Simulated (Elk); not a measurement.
## FeNi (Cmmm): Fourier components of the computed spin density

```
Fe Ni
1.0
     1.43702   -1.98131    0.00000
     1.43702    1.98131    0.00000
     0.00000    0.00000    3.94929
Fe Ni
1 1
Direct
  0.00000 0.00000 0.00000
  0.50000 0.50000 0.50000
```

The geometry is a structure from the Materials Project, held fixed and not relaxed.

Settings: LDA, 14×14×9 k mesh, Fermi–Dirac smearing of 0.1 eV. Elk is version 11.2.3 with local patches, all-electron APW+lo. Site moments are integrated in spheres about the atoms. Seed fields start moments on Fe1↑, Ni2↑.

Site moments (μB): Fe1 2.52, Ni2 0.67. Cell moment 3.16 μB.

F_M is the Fourier component of the spin density over the cell (no orbital part, no thermal factor), F_c that of the electron density; indices refer to the reciprocal vectors of the cell shown.

```
  h k l  equivalent reflections  sin θ/λ (1/Å)  size of F_M (μB/cell)  size of F_c (e/cell)
  0 0 0                       1          0.000                  3.163                 54.00
 0 0 -1                       2          0.127                      ?                  2.16
  1 0 0                       4          0.215                  1.253                  2.16
  0 1 1                       8          0.249                  2.041                 38.54
 1 -1 0                       2          0.252                  2.046                 38.32
  0 0 2                       2          0.253                  1.960                 38.31
-1 1 -1                       4          0.282                  0.919                  2.02
 -1 0 2                       8          0.332                  0.664                  1.85
  1 1 0                       2          0.348                  1.371                 32.21
 -1 1 2                       4          0.357                  1.280                 31.68
-1 -1 1                       4          0.370                      ?                  1.81
  0 0 3                       2          0.380                  0.474                  1.72
 -1 2 0                       4          0.417                  0.426                  1.65
 0 -2 0                       4          0.430                  0.887                 27.75
 1 1 -2                       4          0.430                  0.847                 27.75
-1 2 -1                       8          0.435                  0.862                 27.47
-1 0 -3                       8          0.436                      ?                 27.46
 0 -2 1                       8          0.448                  0.340                  1.56
```

Task: Give the missing entry: row "-1 0 -3", column "size of F_M (μB/cell)".

Result: 0.795.

Task: Give the missing entry: row "-1 -1 1", column "size of F_M (μB/cell)".

Result: 0.588.

Task: Fill in "size of F_M (μB/cell)" for the row "0 0 -1".

Result: 1.618.

Elk makes no search for lower states. The magnetic state is the one that this cell and start allow. It needn't be the compound's measured order, which may need a larger cell or be absent.

Timing: the Elk run behind this (2 atoms in its input) took 4.9 min on 2 threads of Arm Neoverse V1. Command: `OMP_NUM_THREADS=2 elk`. The host was shared with other jobs, which can slow a run.
